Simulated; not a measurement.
The geometry is COD entry 1010425, unchecked; take it as a test cell. It is an old determination, and later ones may differ.

An input for SrHfO₃ and the output that it gave: DFT, PBE, PAW with the program's default frozen-core files, scalar-relativistic.

```yaml
crystal:
  lattice:
    - [4.069, 0.0, 0.0]
    - [0.0, 4.069, 0.0]
    - [0.0, 0.0, 4.069]
  atoms:
    - { symbol: Sr, position: [0.0, 0.0, 0.0] }
    - { symbol: Hf, position: [0.5, 0.5, 0.5] }
    - { symbol: O, position: [0.5, 0.5, 0.0] }
    - { symbol: O, position: [0.0, 0.5, 0.5] }
    - { symbol: O, position: [0.5, 0.0, 0.5] }
kpoints:
  mp_grid: { grid: [6, 6, 6] }
  band_path:
    path:
      - [0.0, 0.0, 0.0]
      - [0.0, 0.5, 0.0]
      - [0.5, 0.5, 0.0]
      - [0.0, 0.0, 0.0]
      - [0.5, 0.5, 0.5]
      - [0.0, 0.5, 0.0]
      - [0.5, 0.5, 0.5]
      - [0.5, 0.5, 0.0]
    npoints: 8
scf:
  occupations: { method: fermi_dirac, width: 0.02 }
hamiltonian:
  xc: pbe
  pseudopotentials: { kind: paw }
output:
  forces: true
  stress: true
  eigenvalues: true
  efg: { contact_densities: true }
  populations: true
  bader: true
  dos: { projected: true, de: 0.2, e_range: [-14, 8] }
```

The log:

```
Sr, Hf: output.efg is read without spin–orbit coupling, which moves field gradients at and beside such atoms by some per cent and up to a factor of two; PAW files take it under magnetization.noncollinear and magnetization.spin_orbit
Engine: dft
Pseudopotentials: kind: paw
Pseudopotential: Sr, paw, valence charge 10, recommended cutoff 420 eV (normal)
Pseudopotential: Hf, paw, valence charge 26, recommended cutoff 420 eV (normal)
Pseudopotential: O, paw, valence charge 6, recommended cutoff 420 eV (normal)
Functional definition: PBE
  parameter kappa = 0.804
  parameter beta = 0.06672455060314922
  exchange = pbe_x(kappa = kappa, mu = beta*pi^2/3)
  correlation = pbe_c(beta = beta)
Crystal: 5 atoms, lattice volume = 67.369 Å³
Basis set: ecut = 420 eV, 1357 PW (Γ), exchange–correlation on 60×60×60 points (8 copies of the dense FFT grid, shifted against one another)
Bands: 33, of which v1, the nominal top of the filled ones, is band 27 counted from 1 (26 counted from 0)
Symmetry: 48 space group operations
Space group: Pm-3m (ITA 221), of the structure as read, at distance tolerance 4.1e-5 Å
k-points: 20 of 216
Non-local potential: Sr, projectors of the file, l = 0: 3, l = 1: 2, l = 2: 2
Non-local potential: Hf, projectors of the file, l = 0: 3, l = 1: 2, l = 2: 2, l = 3: 3
Non-local potential: O, projectors of the file, l = 0: 2, l = 1: 2, l = 2: 1
PAW form: soft (Blöchl's): semilocal exchange-correlation on the pseudo side does not see the compensation charge
PAW one-centre angular grid: Sr, 110 points (default); XC on 64 Gauss nodes
PAW one-centre angular grid: Hf, 590 points (default); XC on 64 Gauss nodes
PAW one-centre angular grid: O, 110 points (default); XC on 64 Gauss nodes
Initial density: superposition of atomic densities (neutral atoms: chi_scale 0, normalization atom), corrected by the library's trained network
Initial wavefunctions: pseudopotential atomic-orbital guess
Functional: x = pbe(κ = 0.804, μ = 0.2195149727645171), c = pbe(β = 0.06672455060314922)
SCF iter   1: F=—  HF=-20976.808004 eV  |F-HF|=—  |Δ(HF+E_count)|=         —  Δρ=1.42e-3  dr2=1.31e-3  ethr=1.77e-3  ⟨swp⟩=7.8  Hψ=2974  notcnv=0
preconditioner: auto → Resta (q_TF=auto, 2.630 Å⁻¹)  ε∞=4.5  [insulator: Δε(μ)=3.859 eV  Ē_g=17.196 eV  σ=0.020 eV  W_gap=1.00  n_scr=18 (ndim 8)  ℏωp=32.0 eV  f_vac=0.014  D(μ)=0.00/eV (n_scr^D=0)  ε∞_Penn≈4.5]
SCF iter   2: F=—  HF=-20976.812874 eV  |F-HF|=—  |Δ(HF+E_count)|=   4.87e-3  Δρ=1.19e-3  dr2=8.54e-4  ethr=2.42e-6  ⟨swp⟩=3.0  Hψ=1595  notcnv=0  defer=20
SCF iter   3: F=—  HF=-20976.812752 eV  |F-HF|=—  |Δ(HF+E_count)|=   1.22e-4  Δρ=3.61e-4  dr2=5.36e-5  ethr=1.58e-6  ⟨swp⟩=2.2  Hψ=1045  notcnv=0  defer=21
SCF iter   4: F=—  HF=-20976.812734 eV  |F-HF|=—  |Δ(HF+E_count)|=   1.86e-5  Δρ=1.60e-4  dr2=8.49e-6  ethr=9.93e-8  ⟨swp⟩=3.0  Hψ=1248  notcnv=0  defer=21
SCF iter   5: F=—  HF=-20976.812746 eV  |F-HF|=—  |Δ(HF+E_count)|=   1.22e-5  Δρ=2.92e-5  dr2=4.05e-7  ethr=1.57e-8  ⟨swp⟩=2.0  Hψ=1136  notcnv=0  defer=21
SCF iter   6: F=—  HF=-20976.812746 eV  |F-HF|=—  |Δ(HF+E_count)|=   2.78e-7  Δρ=1.74e-5  dr2=2.09e-7  ethr=1.85e-10  ⟨swp⟩=9.3  Hψ=3208  notcnv=0
SCF iter   7: F=-20976.812746 eV  HF=-20976.812746 eV  |F-HF|=6.64e-9  |Δ(HF+E_count)|=   9.76e-8  Δρ=4.59e-6  dr2=1.34e-8  ethr=1.85e-10  ⟨swp⟩=3.1  Hψ=2714  notcnv=0
SCF 1 converged in 7 iterations: F = -20976.812746 eV  dr2 = 1.34e-8
  greatest PAW one-centre occupation: 0.999 electrons in one spin orbital (limit 2), on the Hf atom at site 1 (counted from 0), in its partial waves of l = 0
NSCF: frozen V_eff on 57 k-points
SCF converged after 7 iterations
Free energy (F): -20976.812746 eV
Harris-Foulkes:  -20976.812746 eV  (|F-HF|=6.64e-9)
Internal energy: -20976.812746 eV  (E = F + TS)
E sigma→0 (E₀):  -20976.812746 eV
Fermi energy:    13.423071 eV
--- Per-component energies (eV) ---
  E_band       = -89.070522
  E_kinetic    = 1200.085388
  E_local      = -8161.483223  (includes V_loc(G=0)·N_el)
  E_nonlocal   = -895.703290
  E_hartree    = 3606.090954
  E_xc         = -698.582834
  E_vxc        = -715.750358  (∫ρ·V_xc dr)
  E_paw        = -10098.737240  (= ΣΔE_a)
  E_vpaw       = 1271.585727  (= ΣTr[D̂ρ^β])
  E_aug_tail   = 0.007458  (compensation charges beyond the density's cutoff)
  E_ewald      = -5928.489959
  E_smearing   = -0.000000  (= −TS)
  E_closure    = 0.000000  (closes the sum)
  Σ components = -20976.812746   (vs F -20976.812746, Δ=0.00e0)
--- Forces (eV/Å), atoms counted from 1 ---
  atom   1  Sr    -0.00000000     0.00000000     0.00000000
  atom   2  Hf     0.00000000    -0.00000000     0.00000000
  atom   3  O     -0.00000000    -0.00000000     0.00000000
  atom   4  O      0.00000000     0.00000000     0.00000000
  atom   5  O     -0.00000000    -0.00000000    -0.00000000
  max |Σ_I F_I| component: 1.02e-28 eV/Å
--- Stress (GPa, compression-positive) ---
       10.728286       0.000000       0.000000
        0.000000      10.728286       0.000000
        0.000000       0.000000      10.728286
  P = ⅓ Tr σ = 10.7283 GPa (107.283 kbar)
--- PAW observables at the nuclei: V_zz in 10²¹ V/m², potentials from the cell's mean, atoms counted from 1 ---
  atom   1  Sr V_zz =    -0.000000   η = 0.0000   by run symmetry: forbidden
            electrostatic potential = -5513.260606 V   contact ρ = 401061.699954 e/Å³
  atom   2  Hf V_zz =    -0.000000   η = 0.0000   by run symmetry: forbidden
            electrostatic potential = -14178.604230 V   contact ρ = 7528613.524470 e/Å³
  atom   3  O  V_zz =    -2.020764   η = 0.0000   by run symmetry: allowed
            electrostatic potential = -628.489159 V   contact ρ = 2156.544507 e/Å³
  atom   4  O  V_zz =    -2.020764   η = 0.0000   by run symmetry: allowed
            electrostatic potential = -628.489159 V   contact ρ = 2156.544507 e/Å³
  atom   5  O  V_zz =    -2.020764   η = 0.0000   by run symmetry: allowed
            electrostatic potential = -628.489159 V   contact ρ = 2156.544507 e/Å³
--- Band table (eV; the first three rows and the last of 20) ---
  k-point 0: bands = ["-47.9266", "-21.7219", "-16.8353", "-16.8353", "-16.8353", "-5.5710", "-4.8805", "-4.8805", "-3.6889", "-3.6889", "-3.6889", "2.2368", "2.2368", "2.2368", "2.2870", "2.2870", "2.2870", "2.2970", "9.4926", "9.4926", "9.4926", "10.4719", "10.4719", "10.4719", "11.3481", "11.3481", "11.3481", "15.3590", "15.3590", "15.3590", "16.4072", "16.5744", "16.5744"]
  k-point 1: bands = ["-47.9264", "-21.7194", "-16.8818", "-16.8337", "-16.8337", "-5.5823", "-4.8736", "-4.7453", "-3.6835", "-3.6835", "-3.5497", "2.2381", "2.2381", "2.2582", "2.2862", "2.2902", "2.2902", "2.2967", "9.1152", "9.4401", "9.4401", "10.1962", "10.1962", "10.2797", "10.5037", "11.2669", "11.2669", "15.4834", "16.0325", "16.0325", "16.9039", "16.9894", "17.0566"]
  k-point 2: bands = ["-47.9260", "-21.7145", "-16.9721", "-16.8304", "-16.8304", "-5.7141", "-4.8599", "-4.2770", "-3.6726", "-3.6726", "-3.3202", "2.2400", "2.2400", "2.2846", "2.2961", "2.2972", "2.2972", "2.3197", "7.9993", "9.3486", "9.3486", "9.5353", "9.7039", "9.7039", "9.9408", "11.1780", "11.1780", "15.7806", "17.4349", "17.4349", "17.7057", "17.8256", "18.5343"]
  k-point 19: bands = ["-47.9242", "-21.6887", "-17.0077", "-17.0077", "-17.0077", "-3.9678", "-3.9678", "-3.9678", "-3.8653", "-3.8653", "-3.8653", "2.2944", "2.3121", "2.3121", "2.3121", "2.3937", "2.3937", "2.3937", "7.0084", "7.4916", "7.4916", "7.9094", "7.9094", "7.9094", "11.4741", "11.4741", "11.4741", "17.8395", "17.8395", "17.8395", "20.0482", "20.0482", "20.0482"]
--- Löwdin populations: 5 sites ---
  site symbol       q [e]
     0     Sr      8.2375
     1     Hf     24.8864
     2      O      6.8508
     3      O      6.8508
     4      O      6.8508
  spilling = 0.005992 (of n_electrons = 54.000000)
--- Bader charges: 5 sites ---
  site symbol  charge [e]  shift [e]
     0     Sr      1.5941     0.0000
     1     Hf      2.5864     0.0080
     2      O     -1.3935     0.0027
     3      O     -1.3935     0.0027
     4      O     -1.3935     0.0027
  estimated error of the sums over rays = 4.7e-4 e
```

Run time: the run behind this (5 atoms in its input) took 24 s on 2 threads (processor not recorded). The program was a development build.
